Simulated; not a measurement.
## YRh: energy less free atoms and pressure against volume scale

Periodic Kohn-Sham DFT of a crystal at fixed atoms, scaled to volume_scale times the given cell; pressure positive in compression, energy less spherical unpolarised free atoms, largest_vzz the field gradient of largest size among the nuclei. The results are calculated, by an electronic-structure code.

The cell before it is scaled or strained (space group Pm-3m, No. 221):
```
CELL_PARAMETERS angstrom
3.40700 0.00000 0.00000
0.00000 3.40700 0.00000
0.00000 0.00000 3.40700
ATOMIC_POSITIONS crystal
Y 0.50000 0.50000 0.50000
Rh 0.00000 0.00000 0.00000
```

Settings of every row: method all-electron LAPW; functional PBEsol; relativity scalar; k mesh 11x11x11; filling fermi-dirac; smearing width 0.05 eV; basis error target 1 meV/atom; nucleus gaussian.

Atom start moment: 0 on all atoms.

| row | volume scale | V (Å³/atom) | energy less free atoms (eV/atom) | pressure (GPa) |
| --- | --- | --- | --- | --- |
| 1 | 0.94 | 18.587 | -7.3482 | 5.427 |
| 2 | 0.96 | 18.983 | -7.3579 | 2.508 |
| 3 | 0.98 | 19.378 | ? | ? |
| 4 | 0.99 | 19.576 | -7.3599 | -1.314 |
| 5 | 1 | 19.774 | -7.3576 | -2.455 |
| 6 | 1.01 | 19.971 | -7.3539 | -3.535 |
| 7 | 1.02 | 20.169 | -7.3489 | -4.559 |
| 8 | 1.04 | 20.565 | -7.3353 | -6.446 |
| 9 | 1.06 | 20.96 | -7.3172 | -8.137 |

Question: what energy less free atoms and pressure should row 3 give?

Worked fit of energy less free atoms. Take u = (V_r/V)^(2/3) − 1 with V_r = 19.873 Å³ an atom, which is twice the finite (Eulerian) strain; such expansions in the strain, on which the Birch-Murnaghan equation of state is built, carry the rest volume and the bulk modulus. The shown rows have u = 0.04561, 0.03102, 0.01009, 0.00333, -0.00327, -0.00981, -0.02256, -0.03488. Least squares give energy less free atoms = −7.35591 − 0.5559 × u + 15.883 × u² eV/atom; a straight line predicts inner rows, each left out in turn, worse (root mean square 0.0084 against 2.8e-05 eV/atom). All shown rows lie on it to the printed digit. Its lowest point lies at u = 0.0175, or V = 19.36 Å³ an atom, and the curvature there gives the bulk modulus at fixed shape and fractions, B = (4/9)(1 + u)² E″(u)/V = 121 GPa. The withheld row has u = 0.01696, so the fit gives −7.35591 − 0.5559 × (0.01696) + 15.883 × (0.01696)² = -7.3608 eV/atom.

The calculation gave -7.3608 eV/atom. The fit meets it to the printed digit.

Worked fit of pressure. Take u = (V_r/V)^(2/3) − 1 with V_r = 19.873 Å³ an atom, which is twice the finite (Eulerian) strain; such expansions in the strain, on which the Birch-Murnaghan equation of state is built, carry the rest volume and the bulk modulus. The shown rows have u = 0.04561, 0.03102, 0.01009, 0.00333, -0.00327, -0.00981, -0.02256, -0.03488. Least squares give pressure = −3.0048 + 162.931 × u + 465.35 × u² + 346 × u³ GPa; a parabola predicts inner rows, each left out in turn, worse (root mean square 0.0056 against 0.0022 GPa). The rows lie off it by 0.000, 0.001, -0.001, 0.002, -0.002, 0.000, 0.002, -0.001. The pressure vanishes at u = 0.0176, or V = 19.36 Å³ an atom, and there the bulk modulus at fixed shape and fractions is B = −V dP/dV = (2/3)(1 + u) dP/du = 122 GPa. The withheld row has u = 0.01696, so the fit gives −3.0048 + 162.931 × (0.01696) + 465.35 × (0.01696)² + 346 × (0.01696)³ = -0.106 GPa.

The calculation gave -0.109 GPa. The fit lies 0.003 GPa (2.8 % of the value, 0.022 % of the column's range) above it; its largest miss of a shown row is 0.002 GPa.

Run times: 9 timed runs behind this (inputs of 2 atoms) needed 16 to 18 s of wall time each (median 17 s), on one thread of Arm Neoverse V2 or Intel Xeon 6975P-C (Granite Rapids). Launch command: `dft run input.yaml --threads 1 --pin off --max-ram 3072MiB --backend cpu --events-out ev --progress --plain --runs-dir out`. The hosts were shared, so the times are rough. The program was a development build.
